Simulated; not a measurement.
input.yaml:

```yaml
crystal:
  lattice:
    - [4.1995910445, 0.0, 0.0]
    - [-2.0997955223, 3.746061106, 0.0]
    - [0.0, 0.0, 7.2213153963]
  atoms:
    - { symbol: Eu, position: [0.0, 0.0, 0.0], spin: 7.57 }
    - { symbol: Al, position: [0.3333333333, 0.6666666667, 0.6301512074] }
    - { symbol: Al, position: [0.6666666667, 0.3333333333, 0.3698487926] }
    - { symbol: Si, position: [0.3333333333, 0.6666666667, 0.2703848984] }
    - { symbol: Si, position: [0.6666666667, 0.3333333333, 0.7296151016] }
basis:
  ecutwfc: 420
  ecutrho_ratio: 4
kpoints:
  mp_grid: { grid: [8, 8, 4] }
hamiltonian:
  xc: pbe
  hubbard:
    sites:
      - { species: Eu, l: f, u_eff: 6.0, starting_ns: start.occupation_matrices }
    ns_hold: { iters: 6 }
scf:
  occupations: { method: gaussian, width: 0.05 }
  lower_state_search: "off"
output:
  forces: true
  stress: true
  eigenvalues: true
  populations: true
  hubbard: { sites: [{ species: Eu, l: f }] }
magnetization:
  spin_polarized: true
```

Launched as:
```sh
dft run input.yaml --threads 4 --pin off --max-ram 7168MiB --backend cpu --events-out ev --progress --plain --runs-dir out
```

The file start.occupation_matrices holds the open shells' occupation matrices from the run at the neighbouring geometry.

The chain of runs began from a measured cell (COD), expanded in volume.

Before reading the output: what should come out?

Pressure -1.8 GPa, gap on the mesh zero (metallic), site spin moments Eu 6.89 μB, largest force component 0.119 eV/Å (PBE+U, scalar-relativistic).

What the program printed, in part:

```
Eu: projections on atomic orbitals take those of the free atom [Kr 4d10] 4f7 5s2 5p6 5d0 6s2, of charge +0.00 (hamiltonian.pseudopotentials.projection_atoms); the dataset's partial waves leave at most 1.0e-3 of an orbital's norm unspanned inside its sphere
Al: projections on atomic orbitals take those of the free atom [Ne] 3s2 3p1, of charge +0.00 (hamiltonian.pseudopotentials.projection_atoms); the dataset's partial waves leave at most 3.3e-8 of an orbital's norm unspanned inside its sphere
Si: projections on atomic orbitals take those of the free atom [Ne] 3s2 3p2, of charge +0.00 (hamiltonian.pseudopotentials.projection_atoms); the dataset's partial waves leave at most 6.1e-8 of an orbital's norm unspanned inside its sphere
hamiltonian.hubbard.sites[].starting_ns: atoms 0 take their starting occupation matrices from start.occupation_matrices, whose run converged
Pseudopotentials: kind: paw
Pseudopotential: Eu, paw, valence charge 17, recommended cutoff 420 eV (normal), Eu.paw
Pseudopotential: Al, paw, valence charge 3, recommended cutoff 420 eV (normal), Al.paw
Pseudopotential: Si, paw, valence charge 4, recommended cutoff 420 eV (normal), Si.paw
Crystal: 5 atoms, lattice volume = 113.605 Å³
Basis set: ecut = 420 eV, 2191 PW (Γ), exchange–correlation on 60×60×100 points (8 copies of the dense FFT grid, shifted against one another)
Bands: 25, of which v1, the nominal top of the filled ones, is band 16 counted from 1 (15 counted from 0)
Symmetry: 4 space group operations
Space group: C2/m (ITA 12), of the structure as read, at distance tolerance 4.8e-5 Å
Magnetic group: BNS 12.58 (UNI 65), of the structure as read, at distance tolerance 4.8e-5 Å
k-points: 78 of 256
Initial density: superposition of atomic densities (chi_scale 0.1, normalization cell)
Starting moments: Σ|m| = 7.57 μB on 1 of 5 sites
Initial wavefunctions: pseudopotential atomic-orbital guess
Functional: x = pbe(κ = 0.804, μ = 0.21951), c = pbe(β = 0.06672)
```

```
SCF iter   1: F=—  HF=-11112.925446 eV  |F-HF|=—  |Δ(HF+E_count)|=         —  Δρ=1.82e-1 (↑1.82e-1 ↓1.37e-1)  dr2=3.88e0  dr2_m=2.62e1  M=7.147 μB ∫|m|=7.559 μB
SCF iter   2: F=—  HF=-11107.232513 eV  |F-HF|=—  |Δ(HF+E_count)|=    5.69e0  Δρ=3.38e-2 (↑3.38e-2 ↓1.73e-2)  dr2=1.49e0  dr2_m=4.90e-1  M=7.030 μB ∫|m|=7.334 μB
SCF iter   3: F=—  HF=-11109.171708 eV  |F-HF|=—  |Δ(HF+E_count)|=    1.94e0  Δρ=7.19e-3 (↑7.19e-3 ↓6.22e-3)  dr2=2.89e-1  dr2_m=3.11e-3  M=7.006 μB ∫|m|=7.251 μB
SCF iter   4: F=—  HF=-11111.749593 eV  |F-HF|=—  |Δ(HF+E_count)|=    2.58e0  Δρ=2.59e-3 (↑2.54e-3 ↓2.59e-3)  dr2=2.44e-2  dr2_m=3.18e-3  M=7.010 μB ∫|m|=7.239 μB
SCF iter   5: F=—  HF=-11113.290433 eV  |F-HF|=—  |Δ(HF+E_count)|=    1.54e0  Δρ=2.37e-3 (↑1.81e-3 ↓2.37e-3)  dr2=1.32e-2  dr2_m=2.49e-3  M=7.009 μB ∫|m|=7.229 μB
Mixer restart at iter 5: flushing history
spin-set hold released at iteration 5 (site moments contracting): the magnetisation degrees of freedom join the quasi-Newton model from the next iteration; the mixer history was flushed
SCF iter   6: F=—  HF=-11113.849899 eV  |F-HF|=—  |Δ(HF+E_count)|=   5.59e-1  Δρ=2.74e-3 (↑1.89e-3 ↓2.74e-3)  dr2=9.16e-3  dr2_m=4.33e-3  M=7.008 μB ∫|m|=7.224 μB
SCF iter   7: F=—  HF=-11114.488556 eV  |F-HF|=—  |Δ(HF+E_count)|=   6.39e-1  Δρ=2.47e-3 (↑2.47e-3 ↓1.06e-3)  dr2=3.11e-3  dr2_m=3.07e-3  M=7.003 μB ∫|m|=7.213 μB
Mixer restart at iter 7: flushing history
...
SCF iter  11: F=—  HF=-11114.489980 eV  |F-HF|=—  |Δ(HF+E_count)|=   1.66e-4  Δρ=6.01e-5 (↑5.91e-5 ↓6.01e-5)  dr2=5.21e-5  dr2_m=1.02e-8  M=7.006 μB ∫|m|=7.218 μB
SCF iter  12: F=—  HF=-11114.490008 eV  |F-HF|=—  |Δ(HF+E_count)|=   2.74e-5  Δρ=1.60e-5 (↑1.60e-5 ↓7.62e-6)  dr2=1.63e-6  dr2_m=5.18e-8  M=7.006 μB ∫|m|=7.219 μB
SCF iter  13: F=—  HF=-11114.490008 eV  |F-HF|=—  |Δ(HF+E_count)|=   5.51e-8  Δρ=3.97e-6 (↑2.89e-6 ↓3.97e-6)  dr2=1.26e-7  dr2_m=1.81e-9  M=7.006 μB ∫|m|=7.218 μB
SCF iter  14: F=-11114.490008 eV  HF=-11114.490008 eV  |F-HF|=2.90e-9  |Δ(HF+E_count)|=   1.60e-8  Δρ=1.90e-6 (↑1.90e-6 ↓9.11e-7)  dr2=1.08e-8  dr2_m=7.23e-10  M=7.006 μB ∫|m|=7.218 μB
```

```
SCF 1 converged in 14 iterations: F = -11114.490008 eV  dr2 = 1.08e-8
SCF converged after 14 iterations
Magnetization: 7.0063 μB (19.0032 up, 11.9968 down)
Absolute magnetization: 7.2187 μB (∫|ρ↑−ρ↓|, with the PAW one-centre terms)
Per-site moments (μB) at R_I (Å): [(6.88538, 1.29006), (-0.00804, 1.05040), (-0.00804, 1.05040), (-0.02714, 1.05040), (-0.02714, 1.05040)]
Free energy (F): -11114.490008 eV
E sigma→0 (E₀):  -11114.489213 eV
Entropy (-TS):   -0.001590 eV (-0.318 meV/atom)
Fermi energy:    7.483459 eV
--- Specified on-site occupations, and those of the state reported ---
  electrons in the specified blocks: 6.9627 specified, 6.9658 found
  site 0 (l=f) ↑: largest change of an orbital's occupation 0.0016; electrons 6.9521 specified, 6.9558 found; spectral distance 0.0018
  site 0 (l=f) ↓: largest change of an orbital's occupation 0.0002; electrons 0.0106 specified, 0.0100 found; spectral distance 0.0003
--- Forces (eV/Å), atoms counted from 1 ---
  atom   1  Eu     0.00000000     0.00000000     0.00000000
  atom   2  Al     0.00000000     0.11935634     0.03900092
  atom   3  Al     0.00000000    -0.11935634    -0.03900092
  atom   4  Si     0.00000000     0.08539917     0.05617593
  atom   5  Si     0.00000000    -0.08539917    -0.05617593
--- Stress (GPa, compression-positive) ---
       -1.034981       0.000000       0.000000
        0.000000      -3.624006      -0.365262
        0.000000      -0.365260      -0.762890
  P = ⅓ Tr σ = -1.8073 GPa (-18.073 kbar)
--- Löwdin populations: 5 sites ---
  site symbol       q [e]    m [muB]
     0     Eu     16.8160     7.1115
     1     Al      2.6981    -0.0029
     2     Al      2.6981    -0.0029
     3     Si      4.3336    -0.0513
     4     Si      4.3336    -0.0513
--- Occupation matrices: 1 shell (run DFT+U table (all-electron-ortho-atomic); ε = 4.62e-4) ---
  Eu0 f_4F up     Tr n = 6.9558  λ = 0.990 0.991 0.993 0.994 0.995 0.996 0.996
  Eu0 f_4F dn     Tr n = 0.0100  λ = 0.000 0.001 0.001 0.001 0.002 0.002 0.002
```

Run time: 13 s on 4 threads of Arm Neoverse V2, on a shared host, peak memory 0.84 GiB.

These numbers lack spin–orbit coupling. Site moments are of spin, integrated over atomic spheres. Only parallel moments were tried, so the real magnetic order may be another.
